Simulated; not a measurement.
**TePd: equation of state with PBE**

Crystal: TePd.

```
Te Pd
1.0
     4.15210    0.00000    0.00000
    -2.07605    3.59582    0.00000
     0.00000    0.00000    5.67190
Te Pd
2 2
Cartesian
  2.0761 1.1986 4.2539
  0.0000 2.3972 1.4180
  0.0000 0.0000 2.8359
  0.0000 0.0000 0.0000
```

```yaml
Program: an electronic-structure code
Task: equation of state
Functional: PBE
Potentials_or_basis: built-in PAW
Cutoff: 420 eV
Density_cutoff: 1680 eV
k_mesh: 7 × 7 × 5
Occupations: fermi-dirac, width 0.05 eV
Spin: no spin polarisation
```

- Equilibrium volume: 22.09 Å³/atom
- Bulk modulus at fixed shape and positions: 98 GPa
- Pressure derivative of the bulk modulus: 5.1

Energy against volume, from the lowest point:
```csv
volume (Å³/atom),energy (meV/atom)
19.900,82.37
20.324,51.33
20.747,28.42
21.171,12.75
21.594,3.52
22.018,0.00
22.441,1.56
```

All runs of the series together: 18 s on 2 threads of Arm Neoverse V1, with other jobs on the host.

Caveat: the cell was scaled at fixed shape and fractional positions, which overstates the stiffness of a crystal with free parameters, most of all of layers and chains. Spin-orbit coupling is left out, which matters for the levels of Te.
